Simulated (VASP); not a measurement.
# AlP (F-43m) in VASP: notebook

The runs below take AlP through single point, with PBE0.

Everything below comes from runs of VASP 6.6.1. Logs are shortened: lines on timing, memory, paths and dates and some standing lists are left out, and cuts for length are marked.

### 1 Starting point

It takes space group F-43m (No. 216, cubic). Conventional cell: a = 5.451 Å, b = 5.451 Å, c = 5.451 Å, α = 90.00°, β = 90.00°, γ = 90.00°. P (site symmetry -43m) is surrounded by 4 Al at 2.36 Å. Al (site symmetry -43m) is surrounded by 4 P at 2.36 Å.

### 2 Single point, PBE0

File POSCAR:

```
AlP
1.0
    0.0000000000      2.7255000000      2.7255000000
    2.7255000000      0.0000000000      2.7255000000
    2.7255000000      2.7255000000      0.0000000000
P Al
1 1
Direct
    0.7500000000      0.7500000000      0.7500000000
    0.0000000000      0.0000000000      0.0000000000
```

File INCAR.step1:

```
SYSTEM = AlP
PREC     = Accurate       ! precision mode
ENCUT    = 280            ! plane-wave cutoff, eV
EDIFF    = 1E-5           ! SCF threshold, eV
ISMEAR   = 0              ! smearing method
SIGMA    = 0.01           ! smearing width, eV
LREAL    = .FALSE.        ! projectors in reciprocal space
LASPH    = .TRUE.         ! aspherical terms in the spheres
NELM     = 100            ! most SCF steps
ALGO     = Normal         ! electronic algorithm
ISIF     = 2              ! what is computed and relaxed
LWAVE    = .TRUE.         ! write WAVECAR
LCHARG   = .FALSE.        ! write CHGCAR
NKRED    = 1            
NBANDS   = 12             ! bands
GGA      = PE             ! functional
```

File INCAR.step2:

```
SYSTEM = AlP
PREC     = Accurate       ! precision mode
ENCUT    = 280            ! plane-wave cutoff, eV
EDIFF    = 1E-6           ! SCF threshold, eV
ISMEAR   = 0              ! smearing method
SIGMA    = 0.01           ! smearing width, eV
LREAL    = .FALSE.        ! projectors in reciprocal space
LASPH    = .TRUE.         ! aspherical terms in the spheres
NELM     = 100            ! most SCF steps
ALGO     = Normal         ! electronic algorithm
ISIF     = 2              ! what is computed and relaxed
LWAVE    = .FALSE.        ! write WAVECAR
LCHARG   = .FALSE.        ! write CHGCAR
GGA      = PE             ! functional
LHFCALC  = .TRUE.         ! exact exchange
AEXX     = 0.25           ! exact-exchange fraction
PRECFOCK = Fast         
NKRED    = 1            
NBANDS   = 12             ! bands
ISTART   = 1
```

File KPOINTS:

```
regular mesh
0
G
  4 4 4
  0 0 0
```

Potentials or basis: VASP PAW PBE potentials, release 64 (P, Al).

On the command line:

```console
$ cat potpaw_PBE.64/P/POTCAR potpaw_PBE.64/Al/POTCAR > POTCAR
$ cp INCAR.step1 INCAR
$ mpirun -np 1 vasp_std > vasp.out
$ cp INCAR.step2 INCAR
$ mpirun -np 1 vasp_std > vasp.out
```

OUTCAR:

```text
SYSTEM = AlP
   PREC = Accurate
   ENCUT = 280
   EDIFF = 1E-6
   ISMEAR = 0
   LREAL = .FALSE.
   LASPH = .TRUE.
   NELM = 100
   ISIF = 2
   GGA = PE
   LHFCALC = .TRUE.
   AEXX = 0.25
   PRECFOCK = Fast
   NKRED = 1
   ISTART = 1

 Found      8 irreducible k-points:

 Following reciprocal coordinates:
            Coordinates               Weight
  0.000000  0.000000  0.000000      1.000000
  0.250000  0.000000  0.000000      8.000000
  0.500000  0.000000  0.000000      4.000000
  0.250000  0.250000  0.000000      6.000000
  0.500000  0.250000  0.000000     24.000000
 -0.250000  0.250000  0.000000     12.000000
   k-points           NKPTS =      8   k-points in BZ     NKDIM =     64   number of bands    NBANDS=     12
   number of dos      NEDOS =    301   number of ions     NIONS =      2
   total plane-waves  NPLWV =  13824
   dimension x,y,z NGX =    24 NGY =   24 NGZ =   24
   dimension x,y,z NGXF=    48 NGYF=   48 NGZF=   48
   ions per type =               1   1
   NGX,Y,Z   is equivalent  to a cutoff of  10.35, 10.35, 10.35 a.u.
   NGXF,Y,Z  is equivalent  to a cutoff of  20.70, 20.70, 20.70 a.u.
 SYSTEM =  AlP
   PREC   = accura    normal or accurate (medium, high low for compatibility)
   ISTART =      1    job   : 0-new  1-cont  2-samecut
   ICHARG =      0    charge: 1-file 2-atom 10-const
   ISPIN  =      1    spin polarized calculation?
   LNONCOLLINEAR =      F non collinear calculations
   LSORBIT =      F    spin-orbit coupling
   LASPH  =      T    aspherical Exc in radial PAW
   ENCUT  =  280.0 eV  20.58 Ry    4.54 a.u.   5.26  5.26  5.26*2*pi/ulx,y,z
   NELM   =    100;   NELMIN=  2; NELMDL=  0     # of ELM steps
   EDIFF  = 0.1E-05   stopping-criterion for ELM
   LREAL  =      F    real-space projection
   EDIFFG = 0.1E-04   stopping-criterion for IOM
   NSW    =      0    number of steps for IOM
   IBRION =     -1    ionic relax: 0-MD 1-quasi-New 2-CG
   NFREE  =      0    steps in history (QN), initial steepest desc. (CG)
   ISIF   =      2    stress and relaxation
   ISYM   =      3    0-nonsym 1-usesym 2-fastsym
   POTIM  = 0.5000    time-step for ionic-motion
   TEBEG  =    0.0;   TEEND  =   0.0 temperature during run
   PSTRESS=    0.0 pullay stress
   NELECT =       8.0000    total number of electrons
   NUPDOWN=      -1.0000    fix difference up-down
   EMIN   =  10.00;   EMAX   =-10.00  energy-range for DOS
   EFERMI =   0.00;   METHOD = LEGACY
   ISMEAR =     0;   SIGMA  =   0.01  broadening in eV -4-tet -1-fermi 0-gaus
   EFERMI_NEDOS =   21; number of points for ismear=-14 and -15
   IALGO  =     38    algorithm
   IMIX   =      1    mixing-type and parameters
     AMIX     =   0.40;   BMIX     =  1.00
     AMIX_MAG =   1.60;   BMIX_MAG =  1.00
  volume/ion in A,a.u.               =      20.25       136.63
  Fermi-wavevector in a.u.,A,eV,Ry     =   0.953488  1.801831 12.369596  0.909140
  Thomas-Fermi vector in A             =   2.082148
   LORBIT       =      0    0 simple, 1 ext, 2 COOP (PROOUT), +10 PAW based schemes
   GGA     = PE    functional components
   LHFCALC =     T    Hartree Fock is set to
   PRECFOCK=fast      Normal, Fast or Accurate (Low or Medium for compatibility)
   ENCUT4O =  -1.0   cutoff for four orbital integrals eV
   NKREDX  =     1    reduce k-point grid by
   NKREDY  =     1    reduce k-point grid by
   NKREDZ  =     1    reduce k-point grid by
   AEXX    =    0.2500 exact exchange contribution
   HFSCREEN=    0.0000 screening length (either q_TF or 0.3 A-1)
   HFSCREENC=   0.0000 screening length for correlation (either q_TF or 0.3 A-1)
   ENCUTFOCK=  -1.0 apply spherical cutoff to Coloumb kernel
   IVDW    =     0    specifies the selected vdW correction
   LEPSILON=     F    determine dielectric tensor
   LRPA    =     F    only Hartree local field effects (RPA)
 non-spin polarized calculation
 Gauss-broadening in eV      SIGMA  =   0.01
  energy-cutoff  :      280.00
  volume of cell :       40.49
 maximum number of plane-waves:       444
 NGX is ok and might be reduce to    24
  NGX = 14; NGY = 14; NGZ = 14

 number of electron       8.0000003 magnetization

 Free energy of the ion-electron system (eV)
  ---------------------------------------------------
  ext. energy  EPLUGINS =         0.00000000
  ---------------------------------------------------
  free energy    TOTEN  =       -12.84612885 eV

  energy without entropy =      -12.84612885  energy(sigma->0) =      -12.84612885

 E-fermi :   3.8467     XC(G=0):  -7.3015

 val. band max:        3.7771139382   @ k =   0.0000   0.0000   0.0000
 cond. band min:       6.7813204221   @ k =   0.5000   0.5000   0.0000
 fundamental gap:      3.0042064840
 Fermi energy:         3.8467196726

 k-point     1 :       0.0000    0.0000    0.0000
  band No.  band energies     occupation
      1      -9.0668      2.00000
      2       3.7771      2.00000
      3       3.7771      2.00000
      4       3.7771      2.00000
      5       8.8194      0.00000
      6      10.0458      0.00000
      7      10.0458      0.00000
      8      10.0458      0.00000
      9      14.6001      0.00000
     10      14.6001      0.00000
     11      15.9383      0.00000
     12      18.0259      0.00000

 k-point     2 :       0.2500    0.0000    0.0000
  band No.  band energies     occupation
      1      -8.3315      2.00000
      2       0.2851      2.00000
      3       3.2886      2.00000
      4       3.2886      2.00000
      5       8.7683      0.00000
      6      10.6794      0.00000
      7      10.6794      0.00000
      8      12.6065      0.00000
      9      14.0269      0.00000
     10      14.0269      0.00000
     11      15.9958      0.00000
     12      19.5488      0.00000

 k-point     3 :       0.5000    0.0000    0.0000
  band No.  band energies     occupation
      1      -7.1807      2.00000
      2      -2.3984      2.00000
      3       2.9221      2.00000
      4       2.9221      2.00000
      5       8.2157      0.00000
      6      10.2994      0.00000
      7      10.2994      0.00000
      8      13.8492      0.00000
      9      17.5030      0.00000
     10      17.5030      0.00000
     11      17.7075      0.00000
     12      18.6022      0.00000

 k-point     4 :       0.2500    0.2500    0.0000
  band No.  band energies     occupation
      1      -8.0780      2.00000
      2       0.6221      2.00000
      3       2.3491      2.00000
      4       2.3491      2.00000
      5       8.1867      0.00000
      6       9.5145      0.00000
      7      12.7900      0.00000
      8      12.7900      0.00000
      9      13.7431      0.00000
     10      15.8580      0.00000
     11      19.5903      0.00000
     12      19.9161      0.00000

 k-point     5 :       0.5000    0.2500    0.0000
  band No.  band energies     occupation
      1      -6.8845      2.00000
      2      -1.6793      2.00000
      3       0.8550      2.00000
      4       2.0525      2.00000
      5       8.1082      0.00000
      6      10.8152      0.00000
      7      12.5888      0.00000
      8      12.8003      0.00000
      9      16.7246      0.00000
     10      17.5798      0.00000
     11      19.3804      0.00000
     12      19.6585      0.00000

 k-point     6 :      -0.2500    0.2500    0.0000
  band No.  band energies     occupation
      1      -7.3190      2.00000
      2      -1.0403      2.00000
      3       0.6636      2.00000
      4       2.8481      2.00000
      5       9.1944      0.00000
      6      11.6344      0.00000
      7      11.8397      0.00000
      8      12.2933      0.00000
      9      13.2737      0.00000
     10      17.0119      0.00000
     11      19.2254      0.00000
     12      19.6607      0.00000

 [... further k-points ...]
[... 5 lines left out ...]
  --------------------------------------------------------------------------------------
  -------------------------------------------------------------------------------------
  Total        0.2796887      0.2796887      0.2796887      0.0000000      0.0000000      0.0000000
  in kB       11.0666688     11.0666688     11.0666688      0.0000000      0.0000000      0.0000000
  external PRESSURE =      11.0666688 kB  Pullay stress =       0.0000000 kB

 VOLUME and BASIS-vectors are now :
 -----------------------------------------------------------------------------
  energy-cutoff  :      280.00
  volume of cell :       40.49
      direct lattice vectors                 reciprocal lattice vectors
     0.000000000  2.725500000  2.725500000    -0.183452578  0.183452578  0.183452578
     2.725500000  0.000000000  2.725500000     0.183452578 -0.183452578  0.183452578
     2.725500000  2.725500000  0.000000000     0.183452578  0.183452578 -0.183452578

 POSITION                                       TOTAL-FORCE (eV/Angst)
 -----------------------------------------------------------------------------------
      4.08825      4.08825      4.08825         0.000000      0.000000      0.000000
      0.00000      0.00000      0.00000        -0.000000     -0.000000     -0.000000
 -----------------------------------------------------------------------------------
    total drift:                                0.000001      0.000002      0.000002

  FREE ENERGIE OF THE ION-ELECTRON SYSTEM (eV)
  ---------------------------------------------------
  free  energy   TOTEN  =       -12.8461288458 eV

  energy  without entropy=      -12.8461288458  energy(sigma->0) =      -12.84612885
```

Wall time 9.6 s (1 thread of Intel Xeon 6975P-C (Granite Rapids), shared host); peak memory 0.12 GiB.

These settings aren't checked as converged: the numbers below hold their error.

Results:

- Free energy: -12.8461 eV
- Band gap on the k mesh: 3.00 eV, indirect (least direct gap 5.04 eV)

Caveat: the k mesh is coarse (spacing up to 0.50 Å⁻¹), so the values aren't converged, least of all with exact exchange; the cutoff is under 1.25 times the usual one of these potentials, so pressure, stress and relaxed cells hold a basis-set (Pulay) error; the PAW data sets were made with another functional, which shifts forces and pressure a little.

### 3 Single point, PBE0

POSCAR is that of step 2.

INCAR.step1, as its differences from that of step 2:

```diff
@@ -2,3 +2,3 @@
 PREC     = Accurate       ! precision mode
-ENCUT    = 280            ! plane-wave cutoff, eV
+ENCUT    = 400            ! plane-wave cutoff, eV
 EDIFF    = 1E-5           ! SCF threshold, eV
```

INCAR.step2, as its differences from that of step 2:

```diff
@@ -2,3 +2,3 @@
 PREC     = Accurate       ! precision mode
-ENCUT    = 280            ! plane-wave cutoff, eV
+ENCUT    = 400            ! plane-wave cutoff, eV
 EDIFF    = 1E-6           ! SCF threshold, eV
```

File KPOINTS:

```
regular mesh
0
G
  3 3 3
  0 0 0
```

Potentials or basis: VASP PAW PBE potentials, release 64 (P, Al).

On the command line:

```console
$ cat potpaw_PBE.64/P/POTCAR potpaw_PBE.64/Al/POTCAR > POTCAR
$ cp INCAR.step1 INCAR
$ mpirun -np 1 vasp_std > vasp.out
$ cp INCAR.step2 INCAR
$ mpirun -np 1 vasp_std > vasp.out
```

Wall time 5.1 s (1 thread of Intel Xeon 6975P-C (Granite Rapids), shared host); peak memory 0.14 GiB.

These settings aren't checked as converged: the numbers below hold their error.

Results:

```yaml
Free_energy: -12.6288 eV
Pressure: 2.2 GPa
Band_gap_on_the_k_mesh: 3.77 eV, indirect (least direct gap 5.16 eV)
```

Caveat: the k mesh is coarse (spacing up to 0.67 Å⁻¹), so the values aren't converged, least of all with exact exchange; the PAW data sets were made with another functional, which shifts forces and pressure a little; an odd mesh through Γ misses points on the zone boundary, where band edges often lie.
